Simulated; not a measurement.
## Calculated with an electronic-structure code: BeF₂, relaxation

input.yaml:

```yaml
crystal:
  lattice:
    - [4.91948097, 0.0, 0.0]
    - [-2.45974049, 4.260391, 0.0]
    - [0.0, 0.0, 5.40138931]
  atoms:
    - { symbol: Be, position: [0.5, 0.0, 0.0] }
    - { symbol: Be, position: [0.5, 0.5, 0.33333] }
    - { symbol: Be, position: [0.0, 0.5, 0.66667] }
    - { symbol: F, position: [0.211, 0.422, 0.5] }
    - { symbol: F, position: [0.789, 0.211, 0.83333] }
    - { symbol: F, position: [0.578, 0.789, 0.16667] }
    - { symbol: F, position: [0.789, 0.578, 0.5] }
    - { symbol: F, position: [0.211, 0.789, 0.83333] }
    - { symbol: F, position: [0.422, 0.211, 0.16667] }
  symmetry: { tolerance: 0.0003 }
kpoints:
  mp_grid: { grid: [6, 6, 6], shift: [0, 0, 0] }
magnetization:
  spin_polarized: false
scf:
  occupations: { method: fermi_dirac, width: 0.0381 }
  lower_state_search: "off"
hamiltonian:
  pseudopotentials: { kind: paw }
  xc: lda
basis:
  ecutwfc: 420
  fft_grid_basis: typed
relax:
  max_steps: 60
  f_tol: 0.03
output:
  forces: true
  stress: true
  eigenvalues: true
  bader: true
  populations: true
  elf: true
  write_potential: true
  volumetric_format: npy
  dos:
    e_range: [-12, 8]
    de: 0.05
    projected: { site_lists: { Be: [Be], F: [F] } }
  write_density: true
checkpoint:
  read: saved_state
```

Launch command:

```bash
dft run input.yaml --threads 2 --pin off --max-ram 2560MiB --backend cpu --events-out ev --progress --plain --runs-dir out
```

Origin of the cell: a database entry, scaled a little.

The saved state is a converged single point of the same cell.

Steps:

| step | ΔF (meV/atom) | max force component (eV/Å) | SCF iterations | step was |
| --- | --- | --- | --- | --- |
| 1 | 0.0 | 0.131 | 5 | accepted |
| 2 | -0.5 | 0.088 | 4 | accepted |
| 3 | -0.9 | 0.002 | 5 | accepted |

The starting structure.

Space group P6_222 (No. 180); the run's cell has a = 4.919 Å, b = 4.919 Å, c = 5.401 Å, α = 90.00°, β = 90.00°, γ = 120.00°. Shortest distances: Be–F 1.56 Å, F–F 2.54 Å, Be–Be 3.05 Å.

The relaxed structure.

Space group P6_222 (No. 180); the run's cell has a = 4.919 Å, b = 4.919 Å, c = 5.401 Å, α = 90.00°, β = 90.00°, γ = 120.00°. Shortest distances: Be–F 1.56 Å, F–F 2.52 Å, Be–Be 3.05 Å.

```
CELL_PARAMETERS angstrom
4.91948 0.00000 0.00000
-2.45974 4.26039 0.00000
0.00000 0.00000 5.40139
ATOMIC_POSITIONS crystal
Be 0.50000 0.00000 0.00000
Be 0.50000 0.50000 0.33333
Be 0.00000 0.50000 0.66667
F 0.21342 0.42684 0.50000
F 0.78658 0.21342 0.83333
F 0.57316 0.78658 0.16667
F 0.78658 0.57316 0.50000
F 0.21342 0.78658 0.83333
F 0.42684 0.21342 0.16667
```

```
Free energy lowered by  : 0.9 meV/atom
Final pressure          : -4.50 GPa
Relaxation steps listed : 3
```

Caveats: the SCF threshold is looser than advised for a stress; the relaxation held the start's symmetry, so the end may be a saddle point.

Time: 33 s on 2 threads of AMD EPYC 9R14 (Zen 4) (shared host), peak memory 0.46 GiB, from a saved density.
